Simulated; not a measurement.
CuCl (started from an entry of an open crystallographic database) at its r2SCAN geometry, run in a plane-wave code at 4 levels of theory. Calculated for a static, non-magnetic cell.

The LDA input:
```yaml
crystal:
  lattice:
    - [3.7636800488, 0.0, 0.0]
    - [-1.8818400244, 3.259442534, 0.0]
    - [0.0, 0.0, 6.2671641458]
  atoms:
    - { symbol: Cu, position: [0.3333333333, 0.6666666667, 0.0090409268] }
    - { symbol: Cu, position: [0.6666666667, 0.3333333333, 0.5090409268] }
    - { symbol: Cl, position: [0.3333333333, 0.6666666667, 0.3759590732] }
    - { symbol: Cl, position: [0.6666666667, 0.3333333333, 0.8759590732] }
kpoints:
  mp_grid: { grid: [12, 12, 4] }
  band_path:
    path:
      - [0.0, 0.0, 0.0]
      - [0.5, 0.0, 0.0]
      - [0.3333333333, 0.3333333333, 0.0]
      - [0.0, 0.0, 0.5]
      - [0.5, 0.0, 0.5]
      - [0.3333333333, 0.3333333333, 0.5]
    npoints: 1
hamiltonian:
  xc: lda
scf:
  occupations: { method: fixed }
  n_extra_bands: 5
output:
  forces: true
  stress: true
  eigenvalues: true
```

Main results, then, where recorded, the levels near the gap in eV from the Fermi energy (columns number the bands from 0), one row a point of the path (Γ, M, K, A, L, H):
```
Crystal: 4 atoms, lattice volume = 76.882 Å³
Symmetry: 12 space group operations
Space group: P63mc (ITA 186)
```
```
Basis set: ecut = 420 eV, 1521 PW (Γ)
k-points: 57 of 576 (time reversal used)
SCF converged after 8 iterations
Free energy (F): -15201.023805 eV
Fermi energy:    7.351905 eV
--- Forces (eV/Å), atoms counted from 1 ---
  atom   1  Cu      0.00000      0.00000    -0.01480
  atom   2  Cu      0.00000      0.00000    -0.01480
  atom   3  Cl      0.00000      0.00000      0.01481
  atom   4  Cl      0.00000      0.00000      0.01481
--- Stress (GPa, compression-positive) ---
       -4.990718       0.000000       0.000000
        0.000000      -4.990718       0.000000
        0.000000       0.000000      -5.380719
  P = ⅓ Tr σ = -5.1207 GPa (-51.207 kbar)
```
```tsv
band_21	band_22	band_23	band_24	band_25	band_26	band_27	band_28
-0.650	-0.650	-0.054	0.000	0.000	0.488	2.804	6.572
-1.446	-1.272	-1.234	-0.715	-0.549	3.363	3.956	4.593
-1.174	-1.174	-1.001	-0.955	-0.955	4.161	4.837	4.837
-0.971	-0.352	-0.352	-0.352	-0.352	2.251	2.251	5.816
-1.519	-0.976	-0.976	-0.909	-0.909	3.196	3.196	5.340
-1.321	-1.244	-1.244	-0.878	-0.878	4.341	4.341	5.490
```

LDA gives a direct gap of 0.49 eV at Γ.

Question: In the first input these blocks are replaced (the band path and keys that only write files left aside):
```yaml
hamiltonian:
  xc: r2scan
```
What comes out?

Answer:
```
Basis set: ecut = 500 eV, 1943 PW (Γ)
k-points: 57 of 576 (time reversal used)
SCF converged after 8 iterations
Free energy (F): -15431.723999 eV
Fermi energy:    7.589332 eV
--- Forces (eV/Å), atoms counted from 1 ---
  atom   1  Cu      0.00000      0.00000      0.00003
  atom   2  Cu      0.00000      0.00000      0.00003
  atom   3  Cl      0.00000      0.00000    -0.00005
  atom   4  Cl      0.00000      0.00000    -0.00005
--- Stress (GPa, compression-positive) ---
       -0.019460       0.000000       0.000000
        0.000000      -0.019460       0.000000
        0.000000       0.000000      -0.002071
  P = ⅓ Tr σ = -0.0137 GPa (-0.137 kbar)
```
```tsv
band_21	band_22	band_23	band_24	band_25	band_26	band_27	band_28
-0.636	-0.636	-0.046	0.000	0.000	1.012	3.348	7.082
-1.368	-1.224	-1.162	-0.663	-0.531	3.883	4.386	4.930
-1.103	-1.103	-0.947	-0.900	-0.900	4.470	5.380	5.380
-0.897	-0.343	-0.343	-0.343	-0.343	2.765	2.765	6.296
-1.443	-0.935	-0.935	-0.874	-0.874	3.655	3.655	5.793
-1.254	-1.176	-1.176	-0.840	-0.840	4.868	4.868	5.837
```
r2SCAN gives a direct gap of 1.01 eV at Γ. The mean stress is close to zero (-0.01 GPa).

Question: In the first input these blocks are replaced (the band path and keys that only write files left aside):
```yaml
kpoints:
  mp_grid: { grid: [6, 6, 4] }
hamiltonian:
  xc: hse06
```
What comes out?

Answer:
```
Basis set: ecut = 420 eV, 1521 PW (Γ)
k-points: 21 of 144 (time reversal used)
Exchange kernel: α = 0.2500, screened, ω = 0.2079 Å⁻¹, Wigner–Seitz truncation, v(0) = 1046.5484 eV·Å³, q-mesh 6×6×4
hybrid outer 1: dexx = +3.021e-2 eV, tail = 1.58e-4 eV
hybrid outer 2: dexx = +1.144e-6 eV, tail = 9.78e-8 eV, Δε = 6.93e-3 eV, ΔF = 8.94e-4 eV/Å
hybrid outer 3: dexx = +2.173e-9 eV, tail = 2.44e-10 eV, Δε = 2.49e-4 eV, ΔF = 9.73e-5 eV/Å
hybrid SCF converged: 3 outer / 18 inner (+4 warm-up)
Free energy (F): -15411.044820 eV
Fermi energy:    6.496284 eV
--- Forces (eV/Å), atoms counted from 1 ---
  atom   1  Cu      0.00000      0.00000    -0.02075
  atom   2  Cu      0.00000      0.00000    -0.02075
  atom   3  Cl      0.00000      0.00000      0.02076
  atom   4  Cl      0.00000      0.00000      0.02076
--- Stress (GPa, compression-positive) ---
        2.610238       0.000000       0.000000
        0.000000       2.610238       0.000000
        0.000000       0.000000       2.658240
  P = ⅓ Tr σ = 2.6262 GPa (26.262 kbar)
```
```tsv
band_21	band_22	band_23	band_24	band_25	band_26	band_27	band_28
-0.736	-0.736	-0.037	0.000	0.000	2.453	4.852	8.605
-1.727	-1.506	-1.492	-0.809	-0.620	5.430	5.880	6.365
-1.458	-1.458	-1.131	-1.131	-1.070	5.909	7.052	7.052
-1.098	-0.388	-0.388	-0.388	-0.388	4.244	4.244	7.823
-1.782	-1.105	-1.105	-1.059	-1.059	5.115	5.115	7.357
-1.610	-1.431	-1.431	-1.027	-1.027	6.420	6.420	7.319
```
The HSE06 gap is direct at Γ: 2.45 eV. The mean pressure at these positions is +2.6 GPa, compression counted positive. (The program warns that its thresholds are loose for a hybrid's stress.)

Question: Another run on the same cell gave
```
Basis set: ecut = 420 eV, 1521 PW (Γ)
k-points: 21 of 144 (time reversal used)
hybrid outer 1: dexx = +4.327e-2 eV, tail = 1.84e-4 eV
hybrid outer 2: dexx = +1.536e-6 eV, tail = 1.38e-7 eV, Δε = 6.34e-3 eV, ΔF = 1.05e-3 eV/Å
hybrid outer 3: dexx = +3.251e-9 eV, tail = 2.98e-10 eV, Δε = 2.56e-4 eV, ΔF = 8.37e-5 eV/Å
hybrid SCF converged: 3 outer / 18 inner (+4 warm-up)
Free energy (F): -15411.676325 eV
Fermi energy:    6.096034 eV
--- Forces (eV/Å), atoms counted from 1 ---
  atom   1  Cu      0.00000      0.00000    -0.01995
  atom   2  Cu      0.00000      0.00000    -0.01995
  atom   3  Cl      0.00000      0.00000      0.01995
  atom   4  Cl      0.00000      0.00000      0.01995
--- Stress (GPa, compression-positive) ---
        2.454075       0.000000       0.000000
        0.000000       2.454075       0.000000
        0.000000       0.000000       2.493540
  P = ⅓ Tr σ = 2.4672 GPa (24.672 kbar)
```
```tsv
band_21	band_22	band_23	band_24	band_25	band_26	band_27	band_28
-0.745	-0.745	-0.037	0.000	0.000	3.167	5.597	9.368
-1.752	-1.525	-1.514	-0.824	-0.628	6.183	6.627	7.111
-1.480	-1.480	-1.148	-1.148	-1.087	6.646	7.823	7.823
-1.117	-0.393	-0.393	-0.393	-0.393	4.982	4.982	8.580
-1.806	-1.120	-1.120	-1.073	-1.073	5.856	5.856	8.119
-1.633	-1.453	-1.453	-1.041	-1.041	7.176	7.176	8.067
```
Which level of theory and mesh gave it?

Answer: It is PBE0, judged by the exchange loop and the size of the gap (a near hybrid could fit too), on 6×6×4; the blocks that differ from the first input, but for the band path:
```yaml
kpoints:
  mp_grid: { grid: [6, 6, 4] }
hamiltonian:
  xc: pbe0
```
PBE0 gives a direct gap of 3.17 eV at Γ. The mean pressure is +2.5 GPa (compression positive), so PBE0 would enlarge the cell's volume. (The program warns that its thresholds are loose for a hybrid's stress.)

The hybrids run on coarser meshes, which limits their stresses and small splittings of levels.

Totals of different functionals can't be compared.

The meshes of the hybrids are coarse, so their gaps aren't converged to the digits shown.

Wall times with 4 atoms in the input: LDA single point, 15 s; PBE band structure, 23 s; r2SCAN single point, 30 s; PBE relaxation, 64 s; r2SCAN relaxation, 2.8 min; PBE0 single point, 4.3 min; HSE06 single point, 4.3 min. They ran on 2 threads (processor not recorded). Launch command: `dft run input.yaml --threads 2 --pin off --max-ram 2211MiB --backend cpu --events-out ev --progress --plain --runs-dir out`. Each time covers all that its run computed. The program was a development build.
